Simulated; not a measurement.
Crystal: CrTe2.

```xyz
3
Lattice="3.8633 0.0000 0.0000 -1.9316 3.3457 0.0000 0.0000 0.0000 6.1996" Properties=species:S:1:pos:R:3 pbc="T T T"
Te    1.9316    1.1152    4.6365
Te    0.0000    2.2305    1.5631
Cr    0.0000    0.0000    3.0998
```

The cell is a database's computed one.

Base run:

* Program: an electronic-structure code
* Functional: PBEsol
* Potentials or basis: built-in PAW
* Cutoff: 420 eV (not typed: the program's choice for these potentials)
* k mesh: 8 × 8 × 5
* Occupations: fermi-dirac, width 0.05 eV
* Spin: collinear spin, ferromagnetic start
* Starting moments: [0.0, 0.0, 3.0] μB
* Hubbard terms: Cr d U = 4 eV

Its results: band gap on the k mesh none (metal or under the smearing width); pressure 0.7 GPa; net moment 2.78 μB per cell; site moments Te -0.27; Cr +3.41 μB; largest force 0.300 eV/Å.

Problem. The run is repeated on the same cell with these changes: hubbard terms from Cr d U = 4 eV to Cr d U = 8 eV. What comes out?

Solution. Band gap on the k mesh none (metal or under the smearing width); pressure 5.3 GPa; net moment 3.06 μB per cell; site moments Te -0.34; Cr +3.85 μB; largest force 0.950 eV/Å.

Caveats: the magnetic or orbital state may not be the lowest; spin-orbit coupling is left out, which moves the levels of the heavy elements; this functional lacks dispersion, which binds the layers, so the pressure and a relaxed spacing across them are unreliable; a cell with one magnetic atom can't hold antiferromagnetic order, which such compounds often take; the PAW data sets come from PBE, with cores solved anew for the run's functional, which leaves a small shift of forces and pressure; the U is typed as a test and isn't derived for this compound.

Time and hardware: of two timed runs behind this (PBEsol+U band structure; inputs of 3 atoms), the shorter took 15 s of wall time and the longer 2.2 min, on 2 threads of Arm Neoverse V2. Launch command: `dft run input.yaml --threads 2 --pin off --max-ram 5632MiB --backend cpu --events-out ev --progress --plain --runs-dir out`. The hosts were shared with other jobs. The program was a development build.
